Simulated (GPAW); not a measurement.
The system is InTe.

```xyz
2
Lattice="3.8824 0.0000 0.0000 0.0000 3.8824 0.0000 0.0000 0.0000 3.8824" Properties=species:S:1:pos:R:3 pbc="T T T"
Te    1.9412    1.9412    1.9412
In    0.0000    0.0000    0.0000
```

The cell comes from a database or a generator and needn't be the stable form of this composition.

| Property | Result |
| --- | --- |
| Program | GPAW 26.7.0 |
| Task | single point |
| Functional | PBE |
| Potentials or basis | GPAW PAW data sets (gpaw-data 1.2.1) |
| Cutoff | 600 eV |
| Basis | pw |
| k mesh | 7 × 7 × 7 |
| Occupations | fermi-dirac, width 0.05 eV |
| Spin | no spin polarisation |

On this cell: pressure -0.2 GPa; largest force zero by symmetry; band gap on the k mesh none (metal or under the smearing width).

The same run follows on a disturbed copy (atoms moved at random, drawn with an rms of 0.05 Å):

```
CELL_PARAMETERS angstrom
3.88236 0.00000 0.00000
0.00000 3.88236 0.00000
0.00000 0.00000 3.88236
ATOMIC_POSITIONS crystal
Te 0.50259 0.50426 0.49806
In 0.00136 0.00991 0.00756
```

What does the disturbed cell give?

The energy (extrapolated to zero smearing) moves by -0.1 meV/atom; pressure -0.2 GPa; largest force 0.003 eV/Å; band gap on the k mesh none (metal or under the smearing width).

Forces on the atoms (eV/Å):
```
Te   0.000 -0.001 -0.003
In   0.000  0.002  0.003
```

Of two timed runs behind this (PBE single point; inputs of 2 atoms), the shorter needed 8.7 s of wall time and the longer 52 s, on one thread of Intel Xeon Platinum 8581C (Emerald Rapids). The hosts were shared with other jobs, which can slow a run.
